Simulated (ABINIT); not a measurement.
# TiO (P-6m2) in ABINIT: convergence with nband

Aim: find how far nband must go before the results for TiO settle, at LDA. This setting moves, with any that are tied to it; all else stays.

Program: ABINIT 10.8.3 (patched build). These are calculated values, not measurements. Logs are shortened: lines on timing, memory, paths and dates and some standing lists are left out, and cuts for length are marked. The log counts tension as positive stress, the text compression.

## 1. Starting point

Symmetry: P-6m2, No. 187, hexagonal system. The conventional cell has a = 3.031 Å, b = 3.031 Å, c = 3.238 Å, α = 90.00°, β = 90.00°, γ = 120.00°. Around Ti (site symmetry -6m2) lie 6 O at 2.38 Å. O (site symmetry -6m2) is surrounded by 6 Ti at 2.38 Å.

## 2. With nband 10

File run.abi:

```
# Pseudopotentials
pp_dirpath "./"
pseudos "Ti.LDA_PW-JTH.xml, O.LDA_PW-JTH.xml"

# Structure
acell 3.031 3.031 3.2377 Angstrom
rprim
     1.0000000000     0.0000000000     0.0000000000
    -0.5000000000     0.8660254038     0.0000000000
     0.0000000000     0.0000000000     1.0000000000
ntypat 2
znucl 22 8
natom 2
typat 1 2
xcart
     1.5155000002     0.8749743329     0.0000000000
     0.0000000000     0.0000000000     1.6188500000 Angstrom

# Plane-wave basis
ecut 23.0
pawecutdg 45.0

# k points
kptopt 1
ngkpt 10 10 8
nshiftk 1
shiftk 0.0 0.0 0.0

# Exchange and correlation
ixc 7

# Bands and occupations
nband 10
occopt 3
tsmear 0.05 eV

# SCF cycle
nstep 100
tolvrs 1.0e-9

# Output
iomode 3
prtwf 0
prtden 0
prteig 0
prtebands 0
enunit 1
```

Potentials or basis: JTH PAW LDA v2.0.

Launch:

```console
> abinit run.abi > log 2>&1
```

run.abo:

```text
.Version 10.8.3 of ABINIT
 Symmetries : space group P-6 m 2 (#187); Bravais hP (primitive hexag.)
================================================================================
 Values of the parameters that define the memory need of the present run
     intxc =       0    ionmov =       0      iscf =      17    lmnmax =      18
     lnmax =       6     mgfft =      30  mpssoang =       3    mqgrid =    3001
     natom =       2  nloc_mem =       2    nspden =       1   nspinor =       1
    nsppol =       1      nsym =      12    n1xccc =       1    ntypat =       2
    occopt =       3   xclevel =       1
       mpw =         928          nfft =       21870          nkpt =          70
 PAW method is used; the additional fine FFT grid is defined by:
   mgfftf=        40    nfftf =     51840
================================================================================
================================================================================

--------------------------------------------------------------------------------
------------- Echo of variables that govern the present computation ------------
--------------------------------------------------------------------------------
 -outvars: echo values of preprocessed input variables --------
            acell      5.7277598876E+00  5.7277598876E+00  6.1183662779E+00 Bohr
              amu      4.78800000E+01  1.59994000E+01
             ecut      2.30000000E+01 Hartree
           enunit           1
                       outvar_i_n : Printing only first  50 k-points.
              ixc           7
                       outvar_i_n : Printing only first  50 k-points.
         kptrlatt       10    0    0      0   10    0      0    0    8
          kptrlen      4.89469302E+01
            natom           2
            nband          10
            ngfft          27      27      30
          ngfftdg          36      36      40
             nkpt          70
            nstep         100
             nsym          12
           ntypat           2
                       prtocc : prtvol=0, do not print more k-points.
[... 190 lines left out ...]
Ewald energy        : -5.54242365493789E+01
psp_core            :  3.04595789869984E+00
local_psp           : -4.71768242580441E+01
PAW spherical_terms :  8.36689582953679E-01
internal            : -7.49408594377977E+01
'-kT*entropy'       : -3.69016383512415E-05
total_energy        : -7.49408963394361E+01
total_energy_eV     : -2.03924567591242E+03
...

--- !EnergyTermsDC
iteration_state     : {dtset: 1, }
comment             : '"Double-counting" decomposition of free energy'
band_energy         : -9.64736485141621E+00
Ewald energy        : -5.54242365493789E+01
psp_core            :  3.04595789869984E+00
xc_dc               : -1.35424093662245E+01
PAW spherical_terms :  6.27191729249666E-01
internal            : -7.49408611390701E+01
'-kT*entropy'       : -3.69016383512415E-05
total_energy_dc     : -7.49408980407085E+01
total_energy_dc_eV  : -2.03924572220640E+03
...

--- !EnergyTermsWithPAWCore
iteration_state     : {dtset: 1, }
comment             : 'Components of total free energy, including PAW core contributions'
Total energy        : -9.26880987669253E+02
Total energy DC     : -9.26880989370526E+02
Total energy (eV)   : -2.52217165595244E+04
Total energy DC (eV): -2.52217166058184E+04
...

 Cartesian components of stress tensor (hartree/bohr^3)
  sigma(1 1)=  1.28904538E-03  sigma(3 2)=  0.00000000E+00
  sigma(2 2)=  1.28904538E-03  sigma(3 1)=  0.00000000E+00
  sigma(3 3)=  2.01240549E-03  sigma(2 1)=  0.00000000E+00

-Cartesian components of stress tensor (GPa)         [Pressure= -4.5019E+01 GPa]
- sigma(1 1)=  3.79250244E+01  sigma(3 2)=  0.00000000E+00
- sigma(2 2)=  3.79250244E+01  sigma(3 1)=  0.00000000E+00
- sigma(3 3)=  5.92070137E+01  sigma(2 1)=  0.00000000E+00

== END DATASET(S) ==============================================================
================================================================================

 -outvars: echo values of variables after computation  --------
            acell      5.7277598876E+00  5.7277598876E+00  6.1183662779E+00 Bohr
           etotal     -7.4940898041E+01
            fcart      0.0000000000E+00  0.0000000000E+00 -0.0000000000E+00
                       0.0000000000E+00  0.0000000000E+00 -0.0000000000E+00
            rprim      1.0000000000E+00  0.0000000000E+00  0.0000000000E+00
                      -5.0000000000E-01  8.6602540380E-01  0.0000000000E+00
                       0.0000000000E+00  0.0000000000E+00  1.0000000000E+00
           strten      1.2890453788E-03  1.2890453781E-03  2.0124054913E-03
                       0.0000000000E+00  0.0000000000E+00  0.0000000000E+00
           xangst      1.5155000002E+00  8.7497433290E-01  0.0000000000E+00
                       1.9999984757E-10 -7.2600183353E-11  1.6188500000E+00
             xred      6.6666666672E-01  3.3333333331E-01  0.0000000000E+00
                       5.2155761191E-11 -2.7658024019E-11  5.0000000000E-01
 Calculation completed.
```

Run time: 33 s. Hardware: 1 thread of Arm Neoverse V1, shared host; peak memory 0.1 GiB.

What came out:

| Item | Value |
| --- | --- |
| Free energy | -2039.2457 eV |
| Pressure | -45.0 GPa |
| Band gap on the k mesh | none (metal or under the smearing width) |
| Valence electrons inside the program's atomic spheres | Ti 9.99; O 4.43 |

## 3. With nband 11

run.abi: that of step 2 with these lines changed.

```diff
@@ -32,3 +32,3 @@
 # Bands and occupations
-nband 10
+nband 11
 occopt 3
```

Potentials or basis: JTH PAW LDA v2.0.

Launch:

```console
> abinit run.abi > log 2>&1
```

Run time: 28 s. Hardware: 1 thread of Arm Neoverse V1, shared host; peak memory 0.1 GiB.

The run converged. Its results:

- Free energy: -2039.2458 eV
- Pressure: -45.0 GPa
- Band gap on the k mesh: none (metal or under the smearing width)
- Valence electrons inside the program's atomic spheres: Ti 9.99; O 4.43

## 4. With nband 12

run.abi: that of step 3 with these lines changed.

```diff
@@ -32,3 +32,3 @@
 # Bands and occupations
-nband 11
+nband 12
 occopt 3
```

Launch:

```console
> abinit run.abi > log 2>&1
```

Wall time 30 s (1 thread of Arm Neoverse V1, shared host); peak memory 0.1 GiB.

The run converged. Its results:

```
Free energy                                           : -2039.2458 eV
Pressure                                              : -45.0 GPa
Band gap on the k mesh                                : none (metal or under the smearing width)
Valence electrons inside the program's atomic spheres : Ti 9.99; O 4.43
```

## 5. With nband 13

run.abi: that of step 4 with these lines changed.

```diff
@@ -32,3 +32,3 @@
 # Bands and occupations
-nband 12
+nband 13
 occopt 3
```

Launch:

```console
> abinit run.abi > log 2>&1
```

It took 34 s on 1 thread of Arm Neoverse V1, shared host; peak memory 0.1 GiB.

It converged, with:

- Free energy: -2039.2458 eV
- Pressure: -45.0 GPa
- Band gap on the k mesh: none (metal or under the smearing width)
- Valence electrons inside the program's atomic spheres: Ti 9.99; O 4.43

## 6. With nband 14

run.abi: that of step 5 with these lines changed.

```diff
@@ -32,3 +32,3 @@
 # Bands and occupations
-nband 13
+nband 14
 occopt 3
```

Potentials or basis: JTH PAW LDA v2.0.

Launch:

```console
> abinit run.abi > log 2>&1
```

Run time: 33 s. Hardware: 1 thread of Arm Neoverse V1, shared host; peak memory 0.1 GiB.

It converged, with:

* Free energy: -2039.2458 eV
* Pressure: -45.0 GPa
* Band gap on the k mesh: none (metal or under the smearing width)
* Valence electrons inside the program's atomic spheres: Ti 9.99; O 4.43

## 7. With nband 17

run.abi: that of step 6 with these lines changed.

```diff
@@ -32,3 +32,3 @@
 # Bands and occupations
-nband 14
+nband 17
 occopt 3
```

Launch:

```console
> abinit run.abi > log 2>&1
```

It took 40 s on 1 thread of Arm Neoverse V1, shared host; peak memory 0.11 GiB.

Results (log left out):

- Free energy: -2039.2458 eV
- Pressure: -45.0 GPa
- Band gap on the k mesh: none (metal or under the smearing width)
- Valence electrons inside the program's atomic spheres: Ti 9.99; O 4.43

## 8. With nband 23

run.abi: that of step 7 with these lines changed.

```diff
@@ -32,3 +32,3 @@
 # Bands and occupations
-nband 17
+nband 23
 occopt 3
```

Launch:

```console
> abinit run.abi > log 2>&1
```

Run time: 50 s. Hardware: 1 thread of Arm Neoverse V1, shared host; peak memory 0.11 GiB.

Results (log left out):

- Free energy: -2039.2458 eV
- Pressure: -45.0 GPa
- Band gap on the k mesh: none (metal or under the smearing width)
- Valence electrons inside the program's atomic spheres: Ti 9.99; O 4.43

## 9. Result

| nband | energy less the tightest run, at zero smearing (meV/atom) | SCF cycles | CPU time (s) | peak memory (GiB) |
| --- | --- | --- | --- | --- |
| 10 | 0.00 | 20 | 33 | 0.1 |
| 11 | 0.00 | 15 | 28 | 0.1 |
| 12 | 0.00 | 15 | 30 | 0.1 |
| 13 | 0.00 | 16 | 34 | 0.1 |
| 14 | 0.00 | 14 | 33 | 0.1 |
| 17 | 0.00 | 14 | 40 | 0.11 |
| 23 | 0.00 | 13 | 50 | 0.11 |

Against the tightest run, the energy stays within 1 meV/atom from 10 on. The tightest run that finished is the yardstick and may itself not be fully converged.

Caveats: the pressure on the cell as given is tens of GPa; semilocal functionals often make such compounds metallic where correlation or magnetic order opens a gap, which also shifts bond lengths.
